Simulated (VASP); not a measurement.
Ta2O5:

```
CELL_PARAMETERS angstrom
3.67700 0.00000 0.00000
0.00000 3.89700 0.00000
0.00000 0.00000 6.21700
ATOMIC_POSITIONS crystal
Ta 0.50000 0.00000 0.50000
Ta 0.00000 0.00000 0.00000
O 0.00000 0.00000 0.31900
O 0.00000 0.00000 0.68100
O 0.50000 0.50000 0.50000
O 0.50000 0.00000 0.00000
O 0.00000 0.50000 0.00000
```

```yaml
Program: VASP 6.6.1
Task: relaxation of cell and atoms
Functional: PBEsol
Potentials_or_basis: VASP PAW PBE potentials, release 64 (Ta_pv, O)
Cutoff: 600 eV
k_mesh: 8 × 8 × 5
Occupations: fermi-dirac, width 0.05 eV
Spin: no spin polarisation
```

At the start: pressure 3.4 GPa; volume 12.73 Å³/atom.

**Question.** How do energy, volume and symmetry change on relaxing?

**Answer.** Over 7 steps the energy falls by 18.6 meV/atom and the volume is 13.05 Å³/atom (+2.5 %); space group Pmmm (No. 47, to 0.05 Å).

Step by step:
```csv
step,energy change (eV),largest force (eV/Å),pressure (GPa),volume (Å³)
1,0.0000,0.8563,3.40,89.09
2,0.0020,1.0222,-1.63,92.51
3,-0.1116,0.2469,0.28,90.75
4,-0.1286,0.1346,0.10,91.35
5,-0.1295,0.1546,0.12,91.24
6,-0.1301,0.0828,-0.04,91.41
7,-0.1305,0.0129,0.02,91.34
```

Final structure:
```
CELL_PARAMETERS angstrom
3.67554 0.00000 0.00000
0.00000 3.86333 0.00000
0.00000 0.00000 6.43242
ATOMIC_POSITIONS crystal
Ta 0.50000 0.00000 0.50000
Ta 0.00000 0.00000 0.00000
O 0.00000 0.00000 0.32084
O 0.00000 0.00000 0.67916
O 0.50000 0.50000 0.50000
O 0.50000 0.00000 0.00000
O 0.00000 0.50000 0.00000
```

Caveat: the PAW data sets were made with another functional, which shifts forces and pressure a little.

Cost: the PBEsol cell relaxation behind this (7 atoms in its input) took 12 min of wall time on one MPI rank of Intel Xeon 6975P-C (Granite Rapids). Command: `mpirun -np 1 vasp_std > vasp.out`. The host was shared, so the time is rough.
